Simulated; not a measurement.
# SiO2: the band gap up the ladder of functionals

One table from this session's results is given with a row withheld; the runs are named, their logs left out.

The runs shown are made with an electronic-structure code. PAW datasets, plane waves. Computed at 0 K without zero-point motion; spin polarisation is off.

## The system as given

The cell was relaxed beforehand with r2SCAN.

It is trigonal, P3_121 (No. 152); a = 4.920 Å, c = 5.415 Å in the conventional setting, 12.61 Å³ an atom. Si has 4 O at 1.61–1.62 Å; O has 2 Si at 1.61–1.62 Å.

Structure file:

```cif
data_structure
_symmetry_space_group_name_H-M 'P3_121'
_symmetry_Int_Tables_number 152
_cell_length_a 4.9196
_cell_length_b 4.9196
_cell_length_c 5.4150
_cell_angle_alpha 90.000
_cell_angle_beta 90.000
_cell_angle_gamma 120.000
_cell_volume 113.50
loop_
_atom_site_label
_atom_site_type_symbol
_atom_site_symmetry_multiplicity
_atom_site_Wyckoff_symbol
_atom_site_fract_x
_atom_site_fract_y
_atom_site_fract_z
_atom_site_occupancy
Si1 Si 3 a 0.53112 0.00000 0.33333 1
O1 O 6 c 0.14396 0.41312 0.88223 1
```

Set-up of the first run:

File input.yaml:

```yaml
crystal:
  lattice:
    - [4.9196215808, 0.0, 0.0]
    - [-2.4598107904, 4.260517266, 0.0]
    - [0.0, 0.0, 5.4150254803]
  atoms:
    - { symbol: Si, position: [0.5311168, 0.0, 0.3333333333] }
    - { symbol: Si, position: [0.0, 0.5311168, 0.6666666667] }
    - { symbol: Si, position: [0.4688832, 0.4688832, 0.0] }
    - { symbol: O, position: [0.1439550521, 0.4131156614, 0.8822306766] }
    - { symbol: O, position: [0.5868843386, 0.7308393906, 0.21556401] }
    - { symbol: O, position: [0.2691606094, 0.8560449479, 0.5488973433] }
    - { symbol: O, position: [0.4131156614, 0.1439550521, 0.1177693234] }
    - { symbol: O, position: [0.7308393906, 0.5868843386, 0.78443599] }
    - { symbol: O, position: [0.8560449479, 0.2691606094, 0.4511026567] }
kpoints:
  mp_grid: { grid: [6, 6, 6] }
  band_path:
    path:
      - [[0.0, 0.0, 0.0], [0.5, 3.141078150088e-17, 7.411713810162e-34], [0.3333333333333, 0.3333333333333, 1.482342762032e-33], [0.0, 0.0, 0.0], [0.0, 3.001758103978e-51, 0.5], [0.5, 3.141078150088e-17, 0.5], [0.3333333333333, 0.3333333333333, 0.5], [0.0, 3.001758103978e-51, 0.5]]
      - [[0.5, 3.141078150088e-17, 0.5], [0.5, 3.141078150088e-17, 7.411713810162e-34]]
      - [[0.3333333333333, 0.3333333333333, 0.5], [0.3333333333333, 0.3333333333333, 1.482342762032e-33]]
    npoints: 10
hamiltonian:
  xc: pbe
scf:
  occupations: { method: fermi_dirac, width: 0.02 }
  n_extra_bands: 6
output:
  forces: true
  stress: true
  eigenvalues: true
```

Launch:

```sh
$ dft run input.yaml --threads 2 --pin off --max-ram 29491MiB --backend cpu --events-out ev --progress --plain --runs-dir out
```

Among the steps run: PBE bands along the symmetry lines; Single point with r2SCAN; Single point with HSE06; PBE0.

One table of the session follows, with a row left open; its other results are not shown here.

| level | gap (eV) |
| --- | --- |
| PBE | 5.95 |
| r2SCAN | ? |
| HSE06 | 7.78 |
| PBE0 | 8.55 |

**Question.** Estimate the row for r2SCAN.

As computed: gap (eV): 6.60. In the column «gap (eV)» it lies between PBE (5.95) and HSE06 (7.78).

Meshes: PBE 6×6×6, r2SCAN 6×6×6, HSE06 6×6×4, PBE0 6×6×4

The gap runs from 5.95 eV (PBE) to 8.55 eV (PBE0). Against HSE06, PBE is short by 1.83 eV, at 76 % of it, and r2SCAN 85 %. PBE0 lies 0.76 eV above HSE06, which differs from it by screening the long-range exchange.

To keep in mind: Warnings in the runs' records: stress scf threshold loose, stress exchange threshold loose.

Wall times with 9 atoms in the input: PBE band structure, 10 s on 2 threads; r2SCAN single point, 12 s on 2 threads; PBE0 single point, 97 s on one NVIDIA H100 GPU, with 2 threads; HSE06 single point, 2.6 min on one NVIDIA H100 GPU, with 2 threads. They ran on 2 threads of AMD EPYC 7R13 (Zen 3), plus one NVIDIA H100 GPU for 2 of the runs. This isn't a like-for-like benchmark. The hosts were shared, and the program was a development build.
